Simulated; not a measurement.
# YN: the effect of functional

The system is YN.

```
CELL_PARAMETERS angstrom
0.00000 2.59394 2.59394
2.59394 0.00000 2.59394
2.59394 2.59394 0.00000
ATOMIC_POSITIONS crystal
Y 0.00000 0.00000 0.00000
N 0.25000 0.25000 0.25000
```

The cell comes from a database or a generator and needn't be the stable form of this composition.

The cell isn't the ideal one: volume scaled by 0.94.

Alike in all runs:

* Program: an electronic-structure code
* Task: single point
* Potentials or basis: all-electron LAPW, scalar-relativistic
* Cutoff: 285 eV (chosen from the basis error)
* Basis error allowed: 0.001 eV/atom
* k mesh: 9 × 9 × 9
* Occupations: fermi-dirac, width 0.05 eV
* Spin: no spin polarisation

Question: One run gave: gap on the mesh 2.15 eV; pressure 2.7 GPa. Which functional did it use?
A. r2SCAN
B. PBEsol
C. LDA

Answer: B.

```csv
functional,gap on the mesh (eV),pressure (GPa)
LDA,2.17,-0.2
PBEsol,2.15,2.7
r2SCAN,2.71,5.9
```

Caveats: an odd mesh through Γ misses points on the zone boundary, where band edges often lie.

Wall time of the runs with 2 atoms in the input: LDA single point, 15 s; PBEsol single point, 16 s; r2SCAN single point, 17 s. They ran on one thread of Arm Neoverse V1. This isn't a like-for-like benchmark. The hosts were shared, and the program was a development build.
